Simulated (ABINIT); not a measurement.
Crystal: NbB2.

```
Nb B
1.0
     3.08600    0.00000    0.00000
    -1.54300    2.67255    0.00000
     0.00000    0.00000    3.30600
Nb B
1 2
Direct
  0.00000 0.00000 0.00000
  0.66667 0.33333 0.50000
  0.33333 0.66667 0.50000
```

Program: ABINIT 10.8.3 (patched build). Alike in all runs: task single point; no spin polarisation; cell as given; smearing fermi-dirac 0.05 eV.

Q: Order these runs on this cell by their pressure, lowest first.
A. level r2SCAN; potentials or basis SG15 NC PBE v1.2; k mesh 10 × 10 × 8; cutoff (eV) 1333; mesh quality not flagged
B. level r2SCAN; potentials or basis unnamed-code NC r2SCAN; k mesh 10 × 10 × 8; cutoff (eV) 1415; mesh quality not flagged
C. level HSE06; potentials or basis SPMS NC PBE v1.0; k mesh 4 × 4 × 3; cutoff (eV) 707; share of exact exchange 0.5; most SCF steps 60; mesh quality coarse

A: C (-4.4 GPa), A (3.7 GPa), B (5.5 GPa).

Caveats: some runs use coarse meshes; the potentials were made for another functional, which shifts forces and pressure (some runs); Libxc's HSE differs a little from that of other programs (some runs).

Wall-clock times with 3 atoms in the input: r2SCAN single point (2 runs), 69 s to 3.8 min each on 4 MPI ranks of Arm Neoverse V1; HSE06 single point, 4.8 min on 4 MPI ranks of Arm Neoverse V2. Launch command: `mpirun --bind-to none -np 4 abinit run.abi > log 2>&1`. This isn't a like-for-like benchmark. The hosts were shared with other jobs.
